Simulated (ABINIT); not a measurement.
# BeSe (F-43m) in ABINIT: settings compared

The runs below take BeSe through single point, with PBE, HSE06.

Everything below comes from runs of ABINIT 10.8.3 (patched build). Logs are shortened: lines on timing, memory, paths and dates and some standing lists are left out, and cuts for length are marked. The log counts tension as positive stress, the text compression.

## Step 1: Starting point

The structure is cubic, space group F-43m (No. 216). Conventional cell: a = 5.070 Å, b = 5.070 Å, c = 5.070 Å, α = 90.00°, β = 90.00°, γ = 90.00°. Se (site symmetry -43m) is surrounded by 4 Be at 2.20 Å. Be (site symmetry -43m) is surrounded by 4 Se at 2.20 Å.

## Step 2: Single point, PBE

File run.abi:

```
pp_dirpath "./"
pseudos "Se_ONCV_PBE-1.2.upf, Be_ONCV_PBE-1.2.upf"

acell 3*1.0 Angstrom
rprim
     0.0000000000     2.5350000000     2.5350000000
     2.5350000000     0.0000000000     2.5350000000
     2.5350000000     2.5350000000     0.0000000000
ntypat 2
znucl 34 4
natom 2
typat 1 2
xcart
     7.1856835889     7.1856835889     7.1856835889
     0.0000000000     0.0000000000     0.0000000000

ecut 22.0

kptopt 1
ngkpt 6 6 6
nshiftk 1
shiftk 0.0 0.0 0.0

ixc 11

nband 7
occopt 1

nstep 100
tolvrs 1.0e-10
diemac 6.0

iomode 3
prtwf 0
prtden 0
prteig 0
prtebands 0
enunit 2
```

Potentials or basis: SG15 NC PBE v1.2.

Started as:

```
> mpirun --bind-to none -np 8 abinit run.abi > log 2>&1
```

run.abo:

```text
.Version 10.8.3 of ABINIT
 Symmetries : space group F-4 3 m (#216); Bravais cF (face-center cubic)
================================================================================
 Values of the parameters that define the memory need of the present run
     intxc =       0    ionmov =       0      iscf =       7    lmnmax =       6
     lnmax =       6     mgfft =      30  mpssoang =       3    mqgrid =    3001
     natom =       2  nloc_mem =       1    nspden =       1   nspinor =       1
    nsppol =       1      nsym =      24    n1xccc =       0    ntypat =       2
    occopt =       1   xclevel =       2
       mpw =        1093          nfft =       27000          nkpt =          16
================================================================================
================================================================================

--------------------------------------------------------------------------------
------------- Echo of variables that govern the present computation ------------
--------------------------------------------------------------------------------
 -outvars: echo values of preprocessed input variables --------
            acell      1.8897261259E+00  1.8897261259E+00  1.8897261259E+00 Bohr
              amu      7.89600000E+01  9.01218200E+00
           diemac      6.00000000E+00
             ecut      2.20000000E+01 Hartree
           enunit           2
              ixc          11
         kptrlatt        6    0    0      0    6    0      0    0    6
          kptrlen      4.06483648E+01
            natom           2
            nband           7
            ngfft          30      30      30
             nkpt          16
            nstep         100
             nsym          24
           ntypat           2
           prtden           0
        prtebands           0
           prteig           0
            prtwf           0
            rprim      0.0000000000E+00  2.5350000000E+00  2.5350000000E+00
                       2.5350000000E+00  0.0000000000E+00  2.5350000000E+00
                       2.5350000000E+00  2.5350000000E+00  0.0000000000E+00
          spgroup         216
           tolvrs      1.00000000E-10
            typat      1  2
           xangst      3.8024999974E+00  3.8024999974E+00  3.8024999974E+00
                      -2.5740998974E-09 -2.5740994049E-09 -2.5740994049E-09
            xcart      7.1856835889E+00  7.1856835889E+00  7.1856835889E+00
                      -4.8643438268E-09 -4.8643428961E-09 -4.8643428961E-09
             xred      7.4999999949E-01  7.4999999949E-01  7.4999999949E-01
                      -5.0771181703E-10 -5.0771201132E-10 -5.0771201132E-10
            znucl       34.00000    4.00000

================================================================================

 chkinp: Checking input parameters for consistency.

================================================================================
== DATASET  1 ==================================================================

--- !DatasetInfo
iteration_state: {dtset: 1, }
dimensions: {natom: 2, nkpt: 16, mband: 7, nsppol: 1, nspinor: 1, nspden: 1, mpw: 1093, }
cutoff_energies: {ecut:  22.0, pawecutdg:  -1.0, }
electrons: {nelect:   1.00000000E+01, charge:   0.00000000E+00, occopt:   1.00000000E+00, tsmear:   1.00000000E-02, }
meta: {optdriver: 0, ionmov: 0, optcell: 0, iscf: 7, paral_kgb: 0, }
...

 Exchange-correlation functional for the present dataset will be:
  GGA: Perdew-Burke-Ernzerhof functional - ixc=11
  J.P.Perdew, K.Burke, M.Ernzerhof, PRL 77, 3865 (1996)

 Real(R)+Recip(G) space primitive vectors, cartesian coordinates (Bohr,Bohr^-1):
 R(1)=  0.0000000  4.7904557  4.7904557  G(1)= -0.1043742  0.1043742  0.1043742
 R(2)=  4.7904557  0.0000000  4.7904557  G(2)=  0.1043742 -0.1043742  0.1043742
 R(3)=  4.7904557  4.7904557  0.0000000  G(3)=  0.1043742  0.1043742 -0.1043742
 Unit cell volume ucvol=  2.1986722E+02 bohr^3
 Angles (23,13,12)=  6.00000000E+01  6.00000000E+01  6.00000000E+01 degrees

 getcut: wavevector=  0.0000  0.0000  0.0000  ngfft=  30  30  30
         ecut(hartree)=     22.000   => boxcut(ratio)=   2.09959

--- Pseudopotential description ------------------------------------------------
- pspini: atom type   1  psp file is ./Se_ONCV_PBE-1.2.upf
12 -101130 2 -1 602                           pspcod,pspxc,lmax,lloc,mmax
     nproj     2     2     2

- pspini: atom type   2  psp file is ./Be_ONCV_PBE-1.2.upf
12 -101130 1 -1 602                           pspcod,pspxc,lmax,lloc,mmax
     nproj     2     2     0

   1.39959839E+02                                ecore*ucvol(ha*bohr**3)
--------------------------------------------------------------------------------

================================================================================

--- !BeginCycle
iteration_state: {dtset: 1, }
solver: {iscf: 7, nstep: 100, nline: 4, wfoptalg: 0, }
tolerances: {tolvrs: 1.00E-10, }
...

     iter   Etot(hartree)      deltaE(h)  residm     vres2
 ETOT  1  -22.808198449546    -2.281E+01 3.379E-02 7.238E+00
 ETOT  2  -22.815717514446    -7.519E-03 4.351E-03 1.283E-01
 ETOT  3  -22.815738458627    -2.094E-05 9.294E-04 7.269E-03
 ETOT  4  -22.815740145249    -1.687E-06 3.791E-04 3.095E-04
 ETOT  5  -22.815740215865    -7.062E-08 1.236E-04 6.480E-06
 ETOT  6  -22.815740216369    -5.049E-10 1.152E-04 1.335E-07
 ETOT  7  -22.815740216378    -8.939E-12 5.523E-05 1.252E-09
 ETOT  8  -22.815740216379    -1.350E-13 6.715E-05 3.049E-11

 At SCF step    8       vres2   =  3.05E-11 < tolvrs=  1.00E-10 =>converged.

 Cartesian components of stress tensor (hartree/bohr^3)
  sigma(1 1)= -1.80269057E-04  sigma(3 2)=  0.00000000E+00
  sigma(2 2)= -1.80269057E-04  sigma(3 1)=  0.00000000E+00
  sigma(3 3)= -1.80269057E-04  sigma(2 1)=  0.00000000E+00

--- !ResultsGS
iteration_state: {dtset: 1, }
comment   : Summary of ground state results
lattice_vectors:
- [  0.0000000,   4.7904557,   4.7904557, ]
- [  4.7904557,   0.0000000,   4.7904557, ]
- [  4.7904557,   4.7904557,   0.0000000, ]
lattice_lengths: [   6.77473,    6.77473,    6.77473, ]
lattice_angles: [ 60.000,  60.000,  60.000, ] # degrees, (23, 13, 12)
lattice_volume:   2.1986722E+02
convergence: {deltae: -1.350E-13, res2:  3.049E-11, residm:  6.715E-05, diffor: null, }
etotal    :  -2.28157402E+01
entropy   :   0.00000000E+00
fermie    :   1.59285263E-01
cartesian_stress_tensor: # hartree/bohr^3
- [ -1.80269057E-04,   0.00000000E+00,   0.00000000E+00, ]
- [  0.00000000E+00,  -1.80269057E-04,   0.00000000E+00, ]
- [  0.00000000E+00,   0.00000000E+00,  -1.80269057E-04, ]
pressure_GPa:   5.3037E+00
xred      :
- [  7.5000E-01,   7.5000E-01,   7.5000E-01, Se]
- [ -5.0771E-10,  -5.0771E-10,  -5.0771E-10, Be]
cartesian_forces: # hartree/bohr
- [ -0.00000000E+00,  -0.00000000E+00,  -0.00000000E+00, ]
- [ -0.00000000E+00,  -0.00000000E+00,  -0.00000000E+00, ]
force_length_stats: {min:   0.00000000E+00, max:   0.00000000E+00, mean:   0.00000000E+00, }
...

 Integrated electronic density in atomic spheres:
 ------------------------------------------------
 Atom  Sphere_radius  Integrated_density
    1        2.00000          3.38524420
    2        2.00000          3.14473747
================================================================================

 ----iterations are completed or convergence reached----

 Mean square residual over all n,k,spin=   10.171E-07; max=  67.152E-06
 reduced coordinates (array xred) for    2 atoms
       0.749999999492      0.749999999492      0.749999999492
      -0.000000000508     -0.000000000508     -0.000000000508
 rms dE/dt=  0.0000E+00; max dE/dt=  0.0000E+00; dE/dt below (all hartree)
    1       0.000000000000      0.000000000000      0.000000000000
    2       0.000000000000      0.000000000000      0.000000000000

 cartesian coordinates (angstrom) at end:
    1      3.80249999742590     3.80249999742590     3.80249999742590
    2     -0.00000000257410    -0.00000000257410    -0.00000000257410

 cartesian forces (hartree/bohr) at end:
    1     -0.00000000000000    -0.00000000000000    -0.00000000000000
    2     -0.00000000000000    -0.00000000000000    -0.00000000000000
 frms,max,avg= 0.0000000E+00 0.0000000E+00   0.000E+00  0.000E+00  0.000E+00 h/b

 cartesian forces (eV/Angstrom) at end:
    1     -0.00000000000000    -0.00000000000000    -0.00000000000000
    2     -0.00000000000000    -0.00000000000000    -0.00000000000000
 frms,max,avg= 0.0000000E+00 0.0000000E+00   0.000E+00  0.000E+00  0.000E+00 e/A
 length scales=  1.889726125908  1.889726125908  1.889726125908 bohr
              =  1.000000000000  1.000000000000  1.000000000000 angstroms
 Fermi (or HOMO) energy (hartree) =   0.15929   Average Vxc (hartree)=  -0.35125
 Eigenvalues (hartree) for nkpt=  16  k points:
 kpt#   1, nband=  7, wtk=  0.00463, kpt=  0.0000  0.0000  0.0000 (reduced coord)
  -3.50690   -0.35890    0.15929    0.15929    0.15929    0.33122    0.34284
 prteigrs : prtvol=0 or 1, do not print more k-points.

 Fermi (or HOMO) energy (eV) =   4.33437   Average Vxc (eV)=  -9.55802
 Eigenvalues (   eV  ) for nkpt=  16  k points:
 kpt#   1, nband=  7, wtk=  0.00463, kpt=  0.0000  0.0000  0.0000 (reduced coord)
 -95.42754   -9.76611    4.33437    4.33437    4.33437    9.01282    9.32905
 prteigrs : prtvol=0 or 1, do not print more k-points.

--- !EnergyTerms
iteration_state     : {dtset: 1, }
comment             : Components of total free energy in Hartree
kinetic             :  9.26893761290362E+00
hartree             :  2.90382617559587E+00
xc                  : -4.19758175112300E+00
Ewald energy        : -1.44509087480327E+01
psp_core            :  6.36565277993428E-01
local_psp           : -5.92452452790475E+00
non_local_psp       : -1.10520542558110E+01
total_energy        : -2.28157402163785E+01
total_energy_eV     : -6.20847919515838E+02
band_energy         : -7.33843150599960E+00
...

 Cartesian components of stress tensor (hartree/bohr^3)
  sigma(1 1)= -1.80269057E-04  sigma(3 2)=  0.00000000E+00
  sigma(2 2)= -1.80269057E-04  sigma(3 1)=  0.00000000E+00
  sigma(3 3)= -1.80269057E-04  sigma(2 1)=  0.00000000E+00

-Cartesian components of stress tensor (GPa)         [Pressure=  5.3037E+00 GPa]
- sigma(1 1)= -5.30369877E+00  sigma(3 2)=  0.00000000E+00
- sigma(2 2)= -5.30369877E+00  sigma(3 1)=  0.00000000E+00
- sigma(3 3)= -5.30369877E+00  sigma(2 1)=  0.00000000E+00

== END DATASET(S) ==============================================================
================================================================================

 -outvars: echo values of variables after computation  --------
            acell      1.8897261259E+00  1.8897261259E+00  1.8897261259E+00 Bohr
           etotal     -2.2815740216E+01
            fcart     -0.0000000000E+00 -0.0000000000E+00 -0.0000000000E+00
                      -0.0000000000E+00 -0.0000000000E+00 -0.0000000000E+00
            rprim      0.0000000000E+00  2.5350000000E+00  2.5350000000E+00
                       2.5350000000E+00  0.0000000000E+00  2.5350000000E+00
                       2.5350000000E+00  2.5350000000E+00  0.0000000000E+00
           strten     -1.8026905725E-04 -1.8026905725E-04 -1.8026905725E-04
                       0.0000000000E+00  0.0000000000E+00  0.0000000000E+00
           xangst      3.8024999974E+00  3.8024999974E+00  3.8024999974E+00
                      -2.5740998974E-09 -2.5740994049E-09 -2.5740994049E-09
             xred      7.4999999949E-01  7.4999999949E-01  7.4999999949E-01
                      -5.0771181703E-10 -5.0771201132E-10 -5.0771201132E-10
 Calculation completed.
```

Run time: 0.74 s. Hardware: 8 MPI ranks of AMD EPYC 9R45 (Zen 5), shared host; peak memory 0.48 GiB.

What came out:

```
Free energy                                           : -620.8479 eV
Pressure                                              : 5.3 GPa
Band gap on the k mesh                                : 2.51 eV, indirect (least direct gap 4.68 eV)
Valence electrons inside the program's atomic spheres : Se 3.39; Be 3.14
```

## Step 3: Single point, HSE06

run.abi, as its differences from that of step 2:

```diff
@@ -23,3 +23,3 @@
 
-ixc 11
+ixc -428
 
@@ -28,5 +28,5 @@
 
-nstep 100
-tolvrs 1.0e-10
+nstep 60
 diemac 6.0
+toldfe 1.0e-7
```

Potentials or basis: SG15 NC PBE v1.2.

Started as:

```
> mpirun --bind-to none -np 8 abinit run.abi > log 2>&1
```

It took 93 s on 8 MPI ranks of AMD EPYC 9R45 (Zen 5), shared host; peak memory 0.64 GiB.

Results (log left out):

```yaml
Free_energy: -621.1851 eV
Pressure: 4.4 GPa
Band_gap_on_the_k_mesh: 3.34 eV, indirect (least direct gap 5.78 eV)
Valence_electrons_inside_the_program's_atomic_spheres: Se 3.39; Be 3.13
```

Levels at points of the mesh, in eV from the valence-band top:
```tsv
k point	band 2	band 3	band 4	band 5	band 6	band 7
(0.00, 0.00, 0.00)	-15.39	0.00	0.00	0.00	5.78	6.05
(0.50, 0.00, 0.00)	-13.77	-6.55	-1.24	-1.24	5.51	7.04
(0.50, 0.50, 0.00)	-13.21	-5.82	-3.06	-3.06	3.34	5.10
```

Caveat: Libxc's HSE differs a little from that of other programs; the potentials were made for another functional, which shifts forces and pressure.
